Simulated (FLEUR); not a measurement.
# TiS2 (P-3m1) in FLEUR: single point with LDA+U

Aim: the single point of TiS2 with LDA+U.

Everything below comes from runs of FLEUR MaX-R8.1 (later development tree). Logs are shortened: lines on timing, memory, paths and dates and some standing lists are left out, and cuts for length are marked.

**1. Starting point**

It takes space group P-3m1 (No. 164, trigonal). The conventional cell has a = 3.412 Å, b = 3.412 Å, c = 5.695 Å, α = 90.00°, β = 90.00°, γ = 120.00°. Ti (site symmetry -3m) is surrounded by 6 S at 2.43 Å. S (site symmetry 3m) is surrounded by 3 Ti at 2.43 Å.

**2. Single point, LDA+U**

Contents of inp.xml:

```xml
<?xml version="1.0" encoding="UTF-8" standalone="no"?>
<fleurInput fleurInputVersion="0.39">
   <comment>
      TiS2                                                                                                
   </comment>
   <calculationSetup>
      <cutoffs Kmax="4.0" Gmax="20.0" GmaxXC="20.0" numbands="0"/>
      <scfLoop itmax="100" minDistance="0.0002" maxIterBroyd="50" imix="Anderson" alpha="0.05" precondParam="0.0" spinf="2.0" sdNocoIR="T"/>
      <coreElectrons ctail="T" frcor="F" kcrel="0" coretail_lmax="0"/>
      <xcFunctional name="vwn" relativisticCorrections="F"/>
      <magnetism jspins="1"/>
      <soc l_soc="F" theta="0.0" phi="0.0" spav="F"/>
      <expertModes spex="0" secvar="F"/>
      <geometryOptimization l_f="F" forcealpha="1.0" forcemix="BFGS" epsdisp="0.00001" epsforce="0.00001"/>
      <ldaU l_linMix="F" mixParam="0.05" spinf="1.0"/>
   </calculationSetup>
   <cell>
      <bzIntegration valenceElectrons="24.0" mode="gauss" fermiSmearingEnergy="0.00073499">
         <kPointListSelection listName="default-1"/>
         <!-- k-points included here -->
         <xi:include xmlns:xi="http://www.w3.org/2001/XInclude" href="kpts.xml"> </xi:include>
      </bzIntegration>
      <!-- symmetry operations included here -->
      <xi:include xmlns:xi="http://www.w3.org/2001/XInclude" href="sym.xml"> </xi:include>
      <bulkLattice scale="1.0">
         <bravaisMatrix>
            <row-1>    6.4477455371351997     0.0000000000000000     0.0000000000000000</row-1>
            <row-2>   -3.2238727685675999     5.5839114322731929     0.0000000000000000</row-2>
            <row-3>    0.0000000000000000     0.0000000000000000    10.7619902795970006</row-3>
         </bravaisMatrix>
      </bulkLattice>
   </cell>
   <atomSpecies>
      <species name="Titanium (Ti)" element="Ti" atomicNumber="22">
         <mtSphere radius="2.26" gridPoints="747" logIncrement="0.016"/>
         <atomicCutoffs lmax="6" lnonsphr="4"/>
         <electronConfig flipSpins="F">
            <coreConfig>(1s1/2) (2s1/2) (2p1/2) (2p3/2)</coreConfig>
            <valenceConfig>(3s1/2) (3p1/2) (3p3/2) (4s1/2) (3d3/2) (3d5/2)</valenceConfig>
            <stateOccupation state="(3d3/2)" spinUp="0.400000" spinDown="0.400000"/>
            <stateOccupation state="(3d5/2)" spinUp="0.600000" spinDown="0.600000"/>
         </electronConfig>
         <energyParameters s="4" p="4" d="3" f="4"/>
         <ldaU l="2" U="7" J="0.0" l_amf="F"/>
         <lo type="SCLO" l="0" n="3" eDeriv="0"/>
         <lo type="SCLO" l="1" n="3" eDeriv="0"/>
         <lo type="SCLO" l="1" n="3" eDeriv="1"/>
         <lo type="SCLO" l="3" n="4" eDeriv="2"/>
      </species>
      <species name="Sulfur (S)" element="S" atomicNumber="16">
         <mtSphere radius="1.99" gridPoints="659" logIncrement="0.018"/>
         <atomicCutoffs lmax="6" lnonsphr="4"/>
         <electronConfig flipSpins="F">
            <coreConfig>(1s1/2) (2s1/2) (2p1/2) (2p3/2)</coreConfig>
            <valenceConfig>(3s1/2) (3p1/2) (3p3/2)</valenceConfig>
            <stateOccupation state="(3p1/2)" spinUp="0.666667" spinDown="0.666667"/>
            <stateOccupation state="(3p3/2)" spinUp="1.333333" spinDown="1.333333"/>
         </electronConfig>
         <energyParameters s="3" p="3" d="3" f="4"/>
         <lo type="SCLO" l="0" n="3" eDeriv="2"/>
         <lo type="SCLO" l="1" n="3" eDeriv="2"/>
         <lo type="SCLO" l="2" n="3" eDeriv="2"/>
         <lo type="SCLO" l="3" n="4" eDeriv="2"/>
      </species>
   </atomSpecies>
   <atomGroups>
      <atomGroup species="Titanium (Ti)">
         <relPos label="                   1">.0000000000 .0000000000 .0000000000</relPos>
         <force calculate="T" relaxXYZ="TTT"/>
      </atomGroup>
      <atomGroup species="Sulfur (S)">
         <relPos label="                   2">-1.000/3.000 1.000/3.000 -1.000/4.000</relPos>
         <relPos label="                   3">1.000/3.000 -1.000/3.000 1.000/4.000</relPos>
         <force calculate="T" relaxXYZ="TTT"/>
      </atomGroup>
   </atomGroups>
   <output dos="F" band="F" slice="F">
      <checks vchk="F" cdinf="F"/>
      <bandDOS minEnergy="-.5*Htr" maxEnergy="0.5*Htr" sigma="0.015" storeEVData="T"/>
      <vacuumDOS vacdos="F" integ="F" star="F" nstars="0" locx1="0.0" locy1="0.0" locx2="0.0" locy2="0.0" nstm="0" tworkf="0.0"/>
      <unfoldingBand unfoldBand="F" supercellX="1" supercellY="1" supercellZ="1"/>
      <plotting iplot="0" polar="F">
         <plot TwoD="T" vec1="  1.0  0.0  0.0" vec2="  0.0  1.0  0.0" vec3="  0.0  0.0  1.0" zero="  0.0  0.0  0.0" file="plot"/>
      </plotting>
      <chargeDensitySlicing numkpt="0" minEigenval="0.0" maxEigenval="0.0" nnne="0" pallst="F"/>
      <specialOutput eonly="F"/>
      <moessbauerParams electricFieldGradient="T" isomerShift="T" coreHyperfine="T" valenceHyperfine="T"/>
      <magneticCircularDichroism mcd="F" energyLo="-10.0" energyUp="0.0"/>
   </output>
  <!-- We include the file relax.xml here to enable relaxations (see documentation) -->
  <xi:include xmlns:xi="http://www.w3.org/2001/XInclude" href="relax.xml"> <xi:fallback/> </xi:include>
</fleurInput>
```

Contents of crystal.txt:

```
TiS2
&input cartesian=F /
3.4120000000  0.0000000000  0.0000000000
-1.7060000000  2.9548786777  0.0000000000
0.0000000000  0.0000000000  5.6950000000
1.8897261246
1.0 1.0 1.0

3
22 0.0000000000  0.0000000000  0.0000000000
16 0.6666666667  0.3333333333  0.7500000000
16 0.3333333333  0.6666666667  0.2500000000

&kpt div1=9 div2=9 div3=5 gamma=T /
```

Potentials or basis: all-electron, FLAPW.

The run is started by

```sh
$ inpgen -f crystal.txt -profile fast
$ # inp.xml edited to the form shown
$ fleur_MPI
```

The program printed:

```text
Welcome to FLEUR        (www.flapw.de)
      MaX-Release 8.1          (www.max-centre.eu)

 ========== k-point set info ==========
 Selected k-point list: default-1
 k-point list type: mesh
 9 x 9 x 5
 Number of k points: 50

 ------------Calculation Setup---------------------------
 Number of MPI-tasks      :            1
 Number of PE/node        :            1
 Number of OMP-threads    :            1
 Most efficient MPI parallelization for:
           1           2           5          10          25          50
 Additional eigenvalue parallelization possible
 Number of basis functions:          510
 Approximate size of matrices (H+S) per k-point:         0.004 GB
 --------------------------------------------------------
 no density matrix found ... skipping LDA+U
 Reset of history
 Iteration:     1   Distance:      11.27422596 me/bohr^3
 Iteration:     2   Distance:      14.46262164 me/bohr^3
 Iteration:     3   Distance:      12.47648135 me/bohr^3
 Iteration:     4   Distance:       6.46545568 me/bohr^3
 Iteration:     5   Distance:       8.53857764 me/bohr^3
 Iteration:     6   Distance:       3.01948725 me/bohr^3
 Iteration:     7   Distance:       1.25075413 me/bohr^3
 Iteration:     8   Distance:       1.69621616 me/bohr^3
 Iteration:     9   Distance:       0.57407787 me/bohr^3
 Iteration:    10   Distance:       0.72087985 me/bohr^3
 Iteration:    11   Distance:       0.14945320 me/bohr^3
 Iteration:    12   Distance:       0.06935796 me/bohr^3
 Iteration:    13   Distance:       0.00844326 me/bohr^3
 Iteration:    14   Distance:       0.02504369 me/bohr^3
 Iteration:    15   Distance:       0.00189647 me/bohr^3
 Iteration:    16   Distance:       0.00189749 me/bohr^3
 Iteration:    17   Distance:       0.00052472 me/bohr^3
 Iteration:    18   Distance:       0.00018189 me/bohr^3

 ********************************************************************
 Run finished successfully
 Stop message:
   all done
 ********************************************************************
```

Wall time 63 s (1 thread of Arm Neoverse V1, shared host); peak memory 0.09 GiB.

Results:

```yaml
Free_energy: -44844.8841 eV
Band_gap_on_the_k_mesh: 0.52 eV, indirect (least direct gap 1.15 eV)
Valence_electrons_inside_the_program's_atomic_spheres: Ti 9.88; S 3.90 (radii Ti 2.26, S 1.99 bohr)
```

Eigenvalues of the final occupation matrices:
| site | spin | trace | eigenvalues |
| --- | --- | --- | --- |
| atom type 1 | 1 | 1.50 | 0.13 0.15 0.15 0.54 0.54 |

Core levels (eV from the Fermi level):
```
atom                                                   levels
1 Ti  1s1/2 -4852.3, 2s1/2 -532.9, 2p1/2 -445.2, 2p3/2 -439.5
 2 S  1s1/2 -2390.0, 2s1/2 -204.1, 2p1/2 -150.6, 2p3/2 -149.3
 3 S  1s1/2 -2390.0, 2s1/2 -204.1, 2p1/2 -150.6, 2p3/2 -149.3
```

Caveat: an odd mesh through Γ misses points on the zone boundary, where band edges often lie.
